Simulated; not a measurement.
B₆As (R-3m) from a database of computed structures at its r2SCAN geometry, run at 2 levels of theory. Calculated for a static, non-magnetic cell.

The r2SCAN input:
```yaml
crystal:
  lattice:
    - [3.0658860241, 1.7700901213, 3.9659698941]
    - [-3.0658860241, 1.7700901213, 3.9659698941]
    - [0.0, -3.5401802426, 3.9659698941]
  atoms:
    - { symbol: B, position: [0.0150617192, 0.0150617192, 0.3249531903] }
    - { symbol: B, position: [0.0150617192, 0.3249531903, 0.0150617192] }
    - { symbol: B, position: [0.8217438579, 0.2727488543, 0.8217438579] }
    - { symbol: B, position: [0.8217438579, 0.8217438579, 0.2727488543] }
    - { symbol: B, position: [0.2727488543, 0.8217438579, 0.8217438579] }
    - { symbol: B, position: [0.7272511457, 0.1782561421, 0.1782561421] }
    - { symbol: B, position: [0.1782561421, 0.7272511457, 0.1782561421] }
    - { symbol: B, position: [0.1782561421, 0.1782561421, 0.7272511457] }
    - { symbol: B, position: [0.9849382808, 0.6750468097, 0.9849382808] }
    - { symbol: B, position: [0.9849382808, 0.9849382808, 0.6750468097] }
    - { symbol: B, position: [0.6750468097, 0.9849382808, 0.9849382808] }
    - { symbol: B, position: [0.3249531903, 0.0150617192, 0.0150617192] }
    - { symbol: As, position: [0.6003600208, 0.6003600208, 0.6003600208] }
    - { symbol: As, position: [0.3996399792, 0.3996399792, 0.3996399792] }
kpoints:
  mp_grid: { grid: [6, 6, 6] }
  band_path:
    path:
      - [0.0, 0.0, 0.0]
      - [0.5, 0.5, 0.5]
      - [0.7005325394, 0.2994674606, 0.5]
      - [0.5, -0.2994674606, 0.2994674606]
      - [0.5, 0.0, 0.0]
      - [0.3997337303, -0.3997337303, 0.0]
      - [0.6002662697, 0.0, 0.3997337303]
      - [0.5, 0.0, 0.5]
      - [0.0, 0.0, 0.5]
    npoints: 1
hamiltonian:
  xc: r2scan
scf:
  occupations: { method: fixed }
  n_extra_bands: 7
output:
  forces: true
  stress: true
  eigenvalues: true
```

Main results, then, where recorded, the levels near the gap in eV from the Fermi energy (columns number the bands from 0), one row a point of the path (Γ, T, H₂, H₀, L, S₀, S₂, F, L):
```
Crystal: 14 atoms, lattice volume = 129.137 Å³
Symmetry: 12 space group operations
Space group: R-3m (ITA 166)
```
```
Basis set: ecut = 500 eV, 3285 PW (Γ)
Bands: 40, of which v1, the nominal top of the filled ones, is band 33 counted from 1 (32 counted from 0)
k-points: 32 of 216
Free energy (F): -11610.742924 eV
Fermi energy:    8.293353 eV
--- Forces (eV/Å), atoms counted from 1 ---
  atom   1  B       0.00000      0.00076    -0.00064
  atom   2  B       0.00066    -0.00038    -0.00064
  atom   3  B     -0.00019      0.00011      0.00011
  atom   4  B       0.00000    -0.00022      0.00011
  atom   5  B       0.00019      0.00011      0.00011
  atom   6  B     -0.00019    -0.00011    -0.00011
  atom   7  B       0.00019    -0.00011    -0.00011
  atom   8  B       0.00000      0.00022    -0.00011
  atom   9  B     -0.00066      0.00038      0.00064
  atom  10  B       0.00000    -0.00076      0.00064
  atom  11  B       0.00066      0.00038      0.00064
  atom  12  B     -0.00066    -0.00038    -0.00064
  atom  13  As      0.00000      0.00000    -0.00096
  atom  14  As      0.00000      0.00000      0.00096
--- Stress (GPa, compression-positive) ---
        0.031249       0.000000       0.000000
        0.000000       0.031249       0.000000
        0.000000       0.000000      -0.047640
  P = ⅓ Tr σ = 0.0050 GPa (0.050 kbar)
```
```tsv
band_29	band_30	band_31	band_32	band_33	band_34	band_35
-0.219	-0.219	-0.081	-0.081	4.794	5.094	5.094
-0.855	-0.830	-0.830	0.000	2.969	3.958	4.037
-1.373	-1.289	-1.266	-0.754	4.063	4.260	4.819
-1.373	-1.289	-1.266	-0.754	4.063	4.260	4.819
-1.418	-1.407	-1.168	-0.111	2.876	4.487	4.965
-1.460	-1.348	-0.916	-0.274	3.745	4.214	5.105
-1.460	-1.348	-0.916	-0.274	3.745	4.214	5.105
-1.650	-1.035	-0.730	-0.295	3.693	4.757	5.079
-1.418	-1.407	-1.168	-0.111	2.876	4.487	4.965
```

With r2SCAN the valence top lies at T and the conduction bottom at L, 2.88 eV higher; the smallest vertical gap, at T, is 2.97 eV.

Question: Another run on the same cell gave
```
Basis set: ecut = 420 eV, 2497 PW (Γ)
Bands: 40, of which v1, the nominal top of the filled ones, is band 33 counted from 1 (32 counted from 0)
k-points: 13 of 64
hybrid outer 1: dexx = +2.201e-2 eV, tail = 1.34e-4 eV
hybrid outer 2: dexx = +1.487e-6 eV, tail = 5.90e-8 eV, Δε = 1.68e-3 eV, ΔF = 3.49e-3 eV/Å
Free energy (F): -11590.291967 eV
Fermi energy:    7.601732 eV
--- Forces (eV/Å), atoms counted from 1 ---
  atom   1  B       0.00000      0.07348    -0.05720
  atom   2  B       0.06364    -0.03674    -0.05720
  atom   3  B       0.03111    -0.01796      0.02550
  atom   4  B       0.00000      0.03592      0.02550
  atom   5  B     -0.03111    -0.01796      0.02550
  atom   6  B       0.03111      0.01796    -0.02550
  atom   7  B     -0.03111      0.01796    -0.02550
  atom   8  B       0.00000    -0.03592    -0.02550
  atom   9  B     -0.06364      0.03674      0.05720
  atom  10  B       0.00000    -0.07348      0.05720
  atom  11  B       0.06364      0.03674      0.05720
  atom  12  B     -0.06364    -0.03674    -0.05720
  atom  13  As      0.00000      0.00000    -0.04283
  atom  14  As      0.00000      0.00000      0.04283
--- Stress (GPa, compression-positive) ---
       -1.478101       0.000000       0.000000
        0.000000      -1.478101       0.000000
        0.000000       0.000000      -1.658973
  P = ⅓ Tr σ = -1.5384 GPa (-15.384 kbar)
```
```tsv
band_29	band_30	band_31	band_32	band_33	band_34	band_35
-0.339	-0.339	-0.294	-0.294	6.038	6.321	6.321
-0.990	-0.918	-0.918	0.000	4.236	5.320	5.338
-1.530	-1.426	-1.391	-0.810	5.307	5.597	6.121
-1.530	-1.426	-1.391	-0.810	5.307	5.597	6.121
-1.553	-1.455	-1.354	-0.330	4.096	5.736	6.176
-1.600	-1.426	-0.989	-0.450	4.956	5.539	6.380
-1.600	-1.426	-0.989	-0.450	4.956	5.539	6.380
-1.804	-1.155	-0.787	-0.471	4.882	6.121	6.349
-1.553	-1.455	-1.354	-0.330	4.096	5.736	6.176
```
Which level of theory and mesh gave it?

Answer: It is PBE0, judged by the exchange loop and the size of the gap (a near hybrid could fit too), on 4×4×4; the blocks that differ from the first input, but for the band path:
```yaml
kpoints:
  mp_grid: { grid: [4, 4, 4] }
hamiltonian:
  xc: pbe0
```
With PBE0 the valence top lies at T and the conduction bottom at L, 4.10 eV higher; the smallest vertical gap, at T, is 4.24 eV. The mean pressure at these positions is -1.5 GPa, compression counted positive. The stress of a hybrid is loosely converged here.

Small level splittings and stresses of the hybrids carry the error of their coarser meshes.

Totals of different functionals can't be compared.

The runs are scalar-relativistic, without spin-orbit coupling.

The meshes of the hybrids are coarse, so their gaps aren't converged to the digits shown.

Wall-clock times with 14 atoms in the input: r2SCAN single point, 11 s; PBE band structure, 27 s; PBE relaxation, 29 s; r2SCAN relaxation, 32 s; PBE0 single point, 98 s. They ran on one NVIDIA H100 GPU, with 2 threads of AMD EPYC 7R13 (Zen 3). Each time covers all that its run computed. The hosts were shared, and the program was a development build.
